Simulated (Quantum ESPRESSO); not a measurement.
# LaSb under changes of volume

One of the cells (34.170 Å³/atom); the others are scaled copies at fixed shape and fractional positions:

```
CELL_PARAMETERS angstrom
0.00000 3.24500 3.24500
3.24500 0.00000 3.24500
3.24500 3.24500 0.00000
ATOMIC_POSITIONS crystal
La 0.00000 0.00000 0.00000
Sb 0.50000 0.50000 0.50000
```

| Quantity | Value |
| --- | --- |
| Program | Quantum ESPRESSO 7.5 |
| Functional | PBE |
| Potentials or basis | SSSP 1.3 efficiency PBE |
| Cutoff | 748 eV |
| Density cutoff | 5987 eV |
| k mesh | 7 × 7 × 7 |
| Occupations | fermi-dirac, width 0.05 eV |
| Spin | no spin polarisation |

| volume (Å³/atom) | energy over the lowest point (meV/atom) | pressure (GPa) |
| --- | --- | --- |
| 32.120 | 49.24 | 5.7 |
| 32.803 | 28.25 | 4.2 |
| 33.487 | 13.44 | 2.8 |
| 34.170 | ? | ? |
| 34.853 | 0.00 | 0.4 |
| 35.537 | 0.30 | -0.6 |
| 36.220 | 4.67 | -1.5 |

Q: What does the run at 34.170 Å³/atom give?

A: Energy over the lowest point 4.21 meV/atom; pressure 1.6 GPa.

Worked out: A Birch-Murnaghan fit of order 3 (a polynomial in V^(-2/3)) to the other rows has its minimum at 35.14 Å³/atom with B0 = V·E''(V) = 52 GPa and B' = 4.4. It gives 4.21 meV/atom at 34.170 Å³/atom, against the run's 4.21, and -dE/dV = 1.6 GPa, against 1.6.

Energies are extrapolated to zero smearing.

Run times: 7 timed runs behind this (PBE single point; inputs of 2 atoms) needed 60 to 68 s of wall time each (median 66 s), on one thread of Arm Neoverse V2. Launch command: `OMP_NUM_THREADS=1 pw.x -in pw.in > pw.out`. The hosts were shared with other jobs.
